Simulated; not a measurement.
Bands of K

```
K
1.0
    -2.61800    2.61800    2.61800
     2.61800   -2.61800    2.61800
     2.61800    2.61800   -2.61800
K
1
Direct
  0.00000 0.00000 0.00000
```

The geometry is COD entry 9011006, unchecked; take it as a test cell.

Method: DFT, r2SCAN, all-electron LAPW, scalar-relativistic.

Sampling and basis: a Γ-centred 10×10×10 k mesh, Fermi–Dirac smearing of 0.08 eV, basis error target 1 meV/atom, no spin polarisation.

Points in fractions of the reciprocal vectors of this cell: Γ (0, 0, 0), H (0.5, -0.5, 0.5), N (0, 0, 0.5), P (0.25, 0.25, 0.25). The path joins them by straight lines in the order Γ–H–N–Γ–P–H–P–N; legs that retrace an earlier one aren't tabulated. Energies are in eV from the Fermi level.

**Question.** Metal or insulator at this level of theory?

**Answer.** No gap opens: metallic or semimetallic.

**Question.** Tabulate bands 2 to 7, counted from the lowest band of the run, along the path.

**Answer.** 
```csv
k (1/Å),point,band 2,band 3,band 4,band 5,band 6,band 7
0.00,Γ,-16.25,-16.25,-16.25,-2.33,4.79,4.79
0.24,,-16.26,-16.26,-16.26,-2.07,4.50,4.50
0.48,,-16.29,-16.27,-16.27,-1.29,3.67,4.06
0.72,,-16.30,-16.29,-16.29,-0.13,2.64,3.82
0.96,,-16.31,-16.30,-16.30,1.14,2.00,3.80
1.20,H,-16.31,-16.31,-16.31,1.78,1.78,3.85
1.37,,-16.31,-16.31,-16.30,1.58,1.75,3.57
1.54,,-16.32,-16.30,-16.29,1.22,1.52,3.46
1.71,,-16.32,-16.29,-16.27,0.92,1.07,3.63
1.88,,-16.33,-16.28,-16.26,0.71,0.72,3.55
2.05,N,-16.33,-16.28,-16.25,0.58,0.66,3.51
2.22,,-16.32,-16.28,-16.25,-0.35,1.65,3.60
2.39,,-16.31,-16.27,-16.25,-1.17,2.71,3.85
2.56,,-16.28,-16.26,-16.25,-1.80,3.74,4.22
2.73,,-16.26,-16.26,-16.25,-2.20,4.55,4.60
2.90,Γ,-16.25,-16.25,-16.25,-2.33,4.79,4.79
3.10,,-16.27,-16.26,-16.26,-2.13,4.45,4.45
3.31,,-16.29,-16.26,-16.26,-1.55,3.59,3.59
3.52,,-16.31,-16.27,-16.27,-0.63,2.72,2.72
3.73,,-16.31,-16.28,-16.28,0.52,2.03,2.03
3.94,P,-16.29,-16.29,-16.29,1.56,1.56,1.56
4.14,,-16.30,-16.30,-16.27,1.30,1.30,1.85
4.35,,-16.31,-16.31,-16.26,1.25,1.25,1.97
4.56,,-16.31,-16.31,-16.28,1.39,1.39,2.46
4.77,,-16.31,-16.31,-16.30,1.63,1.63,3.27
4.98,H,-16.31,-16.31,-16.31,1.78,1.78,3.85
6.01,P,-16.29,-16.29,-16.29,1.56,1.56,1.56
6.13,,-16.30,-16.29,-16.28,1.23,1.41,1.96
6.25,,-16.31,-16.29,-16.27,0.98,1.11,2.42
6.37,,-16.32,-16.28,-16.26,0.80,0.83,2.90
6.49,,-16.33,-16.28,-16.26,0.64,0.69,3.33
6.61,N,-16.33,-16.28,-16.25,0.58,0.66,3.51
```

Run time: the run behind this needed 2.5 s of wall time on one thread (processor not recorded). The program was a development build.
